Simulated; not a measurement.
The system is AsP.

```xyz
2
Lattice="1.8426 1.0638 3.3263 -1.8426 1.0638 3.3263 0.0000 -2.1277 3.3263" Properties=species:S:1:pos:R:3 pbc="T T T"
As    0.0000    0.0000    7.7089
P     0.0000    0.0000    2.2700
```

The cell comes from a database or a generator and needn't be the stable form of this composition.

| Property | Result |
| --- | --- |
| Program | unnamed code |
| Task | single point |
| Functional | PBE |
| Potentials or basis | all-electron LAPW, scalar-relativistic |
| Cutoff | 242 eV (chosen from the basis error) |
| Basis error allowed | 0.001 eV/atom |
| k mesh | 9 × 9 × 9 |
| Occupations | fermi-dirac, width 0.05 eV |
| Spin | no spin polarisation |

On this cell: pressure -0.4 GPa; largest force 0.036 eV/Å; band gap on the k mesh none (metal or under the smearing width).

The same run follows on a disturbed copy (atoms moved at random, drawn with an rms of 0.05 Å):

```
CELL_PARAMETERS angstrom
1.84263 1.06384 3.32627
-1.84263 1.06384 3.32627
0.00000 -2.12769 3.32627
ATOMIC_POSITIONS crystal
As 0.77926 0.77912 0.76788
P 0.22736 0.22317 0.23744
```

Problem. What changes?

Solution. The energy (extrapolated to zero smearing) moves by +2.8 meV/atom; pressure 0.0 GPa; largest force 0.240 eV/Å; band gap on the k mesh none (metal or under the smearing width).

Forces in eV/Å, atoms in the order of the input:
```
As   0.027 -0.225 -0.081
P   -0.027  0.225  0.081
```

Stress tensor (GPa, compression positive):
```
-0.63 -0.01 -0.15
-0.01 -0.17  1.12
-0.15  1.12  0.73
```

Cost: of two timed runs behind this (PBE single point; inputs of 2 atoms), the shorter took 43 s of wall time and the longer 3.2 min, on one thread of Intel Xeon at 2.5 GHz (Skylake/Cascade Lake). Launch command: `dft run input.yaml --threads 1 --pin off --max-ram 3072MiB --backend cpu --events-out ev --progress --plain --runs-dir out`. The hosts were shared, so the times are rough. The program was a development build.
